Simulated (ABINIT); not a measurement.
# TaSeS (P3m1) in ABINIT: band structure with PBEsol

Aim: the band structure of TaSeS with PBEsol.

Program: ABINIT 10.8.3 (patched build). These are calculated values, not measurements. Logs are shortened: lines on timing, memory, paths and dates and some standing lists are left out, and cuts for length are marked. The log counts tension as positive stress, the text compression.

## Step 1: The crystal as given

Symmetry: P3m1, No. 156, trigonal system. The conventional cell has a = 3.433 Å, b = 3.433 Å, c = 6.400 Å, α = 90.00°, β = 90.00°, γ = 120.00°. Ta (site symmetry 3m) has 3 S at 2.49 Å and 3 Se at 2.62 Å as nearest neighbours. Se (site symmetry 3m) has 3 Ta at 2.62 Å as nearest neighbours. Around S (site symmetry 3m) lie 3 Ta at 2.49 Å.

The cell comes from a database or a generator and needn't be the stable form of this composition.

## Step 2: Band structure, PBEsol

Input file run.abi:

```
# Datasets: ground state, then fixed potential
ndtset 2

# Pseudopotentials
pp_dirpath "./"
pseudos "Ta.upf, Se.upf, S.upf"

# Structure
acell 3*1.0 Angstrom
rprim
     3.4333277683     0.0000000000     0.0000000000
    -1.7166638842     2.9733490669     0.0000000000
     0.0000000000     0.0000000000     6.3999500000
ntypat 3
znucl 73 34 16
natom 3
typat 1 2 3
xcart
     0.0000000000     0.0000000000     0.0678202702
     1.7166638843     0.9911163555     4.7609740046
    -0.0000000002     1.9822327114     1.5711557252 Angstrom

# Plane-wave basis
ecut 1170.089609 eV

# Exchange and correlation
ixc -116133

# Bands and occupations
occopt 3
tsmear 0.00183747

# SCF cycle
nstep 100

# Output
iomode 3
prtwf 0
prteig 0
prtebands 0
enunit 1
prtden1 1
prtvha1 1
prtvclmb1 1
prtpot1 1
prtelf1 1

# Dataset 1
kptopt1 1
ngkpt1 9 9 4
nshiftk1 1
shiftk1 0.0 0.0 0.0
nband1 22
tolvrs1 1.0e-10

# Dataset 2: bands along G-M-K-G-A-L-H-A
iscf2 -2
getden2 1
nband2 28
nbdbuf2 4
tolwfr2 1.0e-11
kptopt2 -7
ndivsm2 6
prteig2 1
kptbounds2
     0.0000000000     0.0000000000     0.0000000000
     0.5000000000     0.0000000000     0.0000000000
     0.3333333333     0.3333333333     0.0000000000
     0.0000000000     0.0000000000     0.0000000000
     0.0000000000     0.0000000000     0.5000000000
     0.5000000000     0.0000000000     0.5000000000
     0.3333333333     0.3333333333     0.5000000000
     0.0000000000     0.0000000000     0.5000000000
```

Potentials or basis: PseudoDojo NC SR PBEsol v0.4.1 standard.

Launch:

```sh
abinit run.abi > log 2>&1
```

run.abo:

```text
.Version 10.8.3 of ABINIT
 DATASET    1 : space group P3 m 1 (#156); Bravais hP (primitive hexag.)
================================================================================
 Values of the parameters that define the memory need for DATASET  1.
     intxc =       0    ionmov =       0      iscf =       7    lmnmax =       8
     lnmax =       8     mgfft =      72  mpssoang =       4    mqgrid =    3571
     natom =       3  nloc_mem =       1    nspden =       1   nspinor =       1
    nsppol =       1      nsym =       6    n1xccc =    2501    ntypat =       3
    occopt =       3   xclevel =       2
       mpw =        5965          nfft =      115200          nkpt =          43
================================================================================
================================================================================

 DATASET    2 : space group P3 m 1 (#156); Bravais hP (primitive hexag.)
================================================================================
 Values of the parameters that define the memory need for DATASET  2.
     intxc =       0    ionmov =       0      iscf =      -2    lmnmax =       8
     lnmax =       8     mgfft =      72  mpssoang =       4    mqgrid =    3571
     natom =       3  nloc_mem =       1    nspden =       1   nspinor =       1
    nsppol =       1      nsym =       6    n1xccc =    2501    ntypat =       3
    occopt =       3   xclevel =       2
       mpw =        5984          nfft =      115200          nkpt =          77
================================================================================
================================================================================

--------------------------------------------------------------------------------
------------- Echo of variables that govern the present computation ------------
--------------------------------------------------------------------------------
 -outvars: echo values of preprocessed input variables --------
            acell      1.8897261259E+00  1.8897261259E+00  1.8897261259E+00 Bohr
              amu      1.80947900E+02  7.89600000E+01  3.20660000E+01
             ecut      4.30000000E+01 Hartree
           enunit           1
           getden1          0
           getden2          1
             iscf1          7
             iscf2         -2
                       outvar_i_n : Printing only first  50 k-points.
              ixc     -116133
[... 1070 lines left out ...]
 Atom  Sphere_radius  Integrated_density
    1        2.00000          9.16937387
    2        2.00000         13.25532137
    3        2.00000          3.91660556
================================================================================

 ----iterations are completed or convergence reached----

 Mean square residual over all n,k,spin=   57.415E-13; max=  99.966E-13
 reduced coordinates (array xred) for    3 atoms
       0.000000000000      0.000000000000      0.010597000008
       0.666666666667      0.333333333333      0.743908000000
       0.333333333333      0.666666666667      0.245494999992

 cartesian coordinates (angstrom) at end:
    1      0.00000000000000     0.00000000000000     0.06782027020000
    2      1.71666388413333     0.99111635563333     4.76097400460000
    3     -0.00000000003333     1.98223271126667     1.57115572520000
 length scales=  1.889726125908  1.889726125908  1.889726125908 bohr
              =  1.000000000000  1.000000000000  1.000000000000 angstroms
 Eigenvalues (   eV  ) for nkpt=  77  k points:
 kpt#   1, nband= 28, wtk=  1.00000, kpt=  0.0000  0.0000  0.0000 (reduced coord)
 -62.18039  -41.15965  -41.15965  -41.14703  -41.14703  -41.13941  -28.58292  -28.57832
 -28.57832   -8.00754   -6.50067    0.14094    3.18404    3.18404    5.16252    6.44931
   6.44931    6.66935    6.85661    6.85661   10.46097   10.46097   11.06453   11.96315
  15.75731   15.75731   17.11676   18.26624
 kpt#   2, nband= 28, wtk=  1.00000, kpt=  0.0385  0.0000  0.0000 (reduced coord)
 -62.18027  -41.15965  -41.15962  -41.14704  -41.14703  -41.13940  -28.58236  -28.58150
 -28.57907   -7.98715   -6.49697    0.16750    3.12721    3.19355    5.19156    6.14197
   6.27662    6.69930    7.00701    7.02959   10.37424   10.45577   11.17450   12.12619
  15.67319   15.82758   17.14759   18.23506
 kpt#   3, nband= 28, wtk=  1.00000, kpt=  0.0769  0.0000  0.0000 (reduced coord)
 -62.17989  -41.15966  -41.15954  -41.14707  -41.14702  -41.13934  -28.59110  -28.58127
 -28.58042   -7.92660   -6.48606    0.24644    2.97715    3.22037    5.24631    5.62588
   5.99996    6.68194    7.19821    7.30609   10.20394   10.44633   11.47654   12.52176
  15.48230   16.03214   17.10336   18.18007
 kpt#   4, nband= 28, wtk=  1.00000, kpt=  0.1154  0.0000  0.0000 (reduced coord)
 -62.17930  -41.15966  -41.15940  -41.14712  -41.14701  -41.13926  -28.60631  -28.58478
[... 354 lines left out ...]
 -62.17989  -41.15965  -41.15954  -41.14707  -41.14702  -41.13934  -28.59105  -28.58144
 -28.58036   -7.73411   -6.79678    1.17733    2.63325    3.23609    3.79597    5.56812
   5.88003    7.03192    7.20069    7.82494   10.33225   10.64412   12.38797   13.18595
  15.27365   15.41721   16.18634   17.39559
 kpt#  76, nband= 28, wtk=  1.00000, kpt=  0.0222  0.0222  0.5000 (reduced coord)
 -62.18027  -41.15965  -41.15962  -41.14704  -41.14703  -41.13940  -28.58239  -28.58151
 -28.57907   -7.79432   -6.81480    1.10556    2.93158    3.21214    3.53090    6.06931
   6.18652    6.95540    6.97779    7.56211   10.59724   10.70008   12.10071   12.94351
  15.19285   15.71979   15.94790   17.22445
 kpt#  77, nband= 28, wtk=  1.00000, kpt=  0.0000  0.0000  0.5000 (reduced coord)
 -62.18039  -41.15965  -41.15965  -41.14703  -41.14703  -41.13941  -28.58296  -28.57832
 -28.57832   -7.81462   -6.82088    1.08123    3.20306    3.20306    3.27001    6.35095
   6.35095    6.84118    6.84118    7.45280   10.71742   10.71742   11.98396   12.85155
  15.14565   15.87571   15.87571   17.12055

== END DATASET(S) ==============================================================
================================================================================

 -outvars: echo values of variables after computation  --------
            acell      1.8897261259E+00  1.8897261259E+00  1.8897261259E+00 Bohr
           etotal1    -1.9731111456E+02
            fcart1     8.3003230937E-29 -1.4376581317E-28  5.1441069118E-05
                      -1.2450484641E-28  2.1564871976E-28  8.1412594781E-03
                       4.1501615469E-29 -7.1882906586E-29 -8.1927005472E-03
            rprim      3.4333277683E+00  0.0000000000E+00  0.0000000000E+00
                      -1.7166638842E+00  2.9733490669E+00  0.0000000000E+00
                       0.0000000000E+00  0.0000000000E+00  6.3999500000E+00
           strten1     1.5155657684E-04  1.5155657659E-04  1.4261469222E-04
                       0.0000000000E+00  0.0000000000E+00  1.8301764326E-13
           xangst      0.0000000000E+00  0.0000000000E+00  6.7820270200E-02
                       1.7166638841E+00  9.9111635563E-01  4.7609740046E+00
                      -3.3333279846E-11  1.9822327113E+00  1.5711557252E+00
             xred      0.0000000000E+00  0.0000000000E+00  1.0597000008E-02
                       6.6666666667E-01  3.3333333333E-01  7.4390800000E-01
                       3.3333333333E-01  6.6666666667E-01  2.4549499999E-01
 Calculation completed.
```

It took 13 min on 1 thread of Intel Xeon Platinum 8259CL at 2.50GHz (Skylake/Cascade Lake), shared host; peak memory 0.27 GiB.

What came out:

| Quantity | Value |
| --- | --- |
| Free energy | -5369.1089 eV |
| Pressure | -4.4 GPa |
| Largest force | 0.421 eV/Å |
| Band gap on the k mesh | none (metal or under the smearing width) |
| Valence electrons inside the program's atomic spheres | Ta 9.17; Se 13.26; S 3.92 |

Forces on the atoms (eV/Å):
```
Ta   0.000  0.000  0.003
Se   0.000  0.000  0.419
S    0.000  0.000 -0.421
```

Levels at the corners of the path, in eV from the Fermi level:
| point | band 14 | band 15 | band 16 | band 17 | band 18 | band 19 | band 20 | band 21 |
| --- | --- | --- | --- | --- | --- | --- | --- | --- |
| Γ | -3.46 | -1.48 | -0.20 | -0.20 | 0.02 | 0.21 | 0.21 | 3.81 |
| M | -4.12 | -3.51 | -3.12 | -1.67 | -0.88 | 2.35 | 2.84 | 3.80 |
| K | -4.84 | -3.62 | -3.36 | -3.15 | 1.39 | 1.75 | 1.85 | 3.76 |
| Γ | -3.46 | -1.48 | -0.20 | -0.20 | 0.02 | 0.21 | 0.21 | 3.81 |
| A | -3.44 | -3.38 | -0.30 | -0.30 | 0.19 | 0.19 | 0.81 | 4.07 |
| L | -4.09 | -3.59 | -2.23 | -1.48 | -1.19 | 2.35 | 2.82 | 4.11 |
| H | -4.95 | -3.57 | -3.35 | -3.28 | 1.23 | 1.26 | 1.40 | 4.54 |
| A | -3.44 | -3.38 | -0.30 | -0.30 | 0.19 | 0.19 | 0.81 | 4.07 |

Caveat: spin-orbit coupling is left out, which moves the levels of the heavy elements; this functional lacks dispersion, which binds the layers, so the pressure and a relaxed spacing across them are unreliable.
